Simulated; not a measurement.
Runs of the program on BaTiO3. It takes space group P4mm (No. 99, tetragonal). The conventional cell has a = 4.000 Å, b = 4.000 Å, c = 4.018 Å, α = 90.00°, β = 90.00°, γ = 90.00°. Around Ba (site symmetry 4mm) lie 12 O at 2.79 to 2.88 Å. Ti (site symmetry 4mm) is surrounded by 6 O at 1.89 to 2.13 Å. Around O (site symmetry 2mm) lie 2 Ti at 2.00 Å. Around O (site symmetry 4mm) lie 2 Ti at 1.89 to 2.13 Å.

```tsv
task	level	U	cutoff (eV)	gap on the mesh (eV)	pressure (GPa)	largest force (eV/Å)
projected density of states	PBEsol+U	Ti d U = 6 eV	400	(c)	(a)	0.21
band structure	RPBE	-	399	1.96	6.7	0.30
band structure	r2SCAN	-	400	2.28	-0.8	0.40
band structure	revPBE	-	400	(d)	5.5	(b)
projected density of states	PBEsol	-	400	1.88	-3.8	0.36
```

Alike in all rows: potentials or basis all-electron LAPW, scalar-relativistic; no spin polarisation; cell as given; k mesh 7 × 7 × 7; smearing fermi-dirac 0.05 eV; basis error allowed 0.002 eV/atom.

Task: Estimate the missing entries.

Result: (a) -1.7; (b) 0.31; (c) 2.64; (d) 1.95.

Caveats: spin-orbit coupling is left out, which moves the levels of the heavy elements; the mesh misses the band edges, which the band path finds closer together; U is the effective U less J, on atomic orbitals that reach past the spheres (some runs).

A k mesh can miss the band edges, and the runs leave out spin-orbit coupling on Ba.

Runs at the PBE level aren't shown here.

Time and hardware: 5 timed runs behind this (inputs of 5 atoms) needed 18 to 33 s of wall time each (median 20 s), on 4 threads of Intel Xeon 6975P-C (Granite Rapids) or Intel Xeon Platinum 8259CL (Skylake/Cascade Lake). For example: revPBE band structure, 18 s; RPBE band structure, 18 s; r2SCAN band structure, 20 s. This isn't a like-for-like benchmark. The hosts were shared with other jobs. The program was a development build.
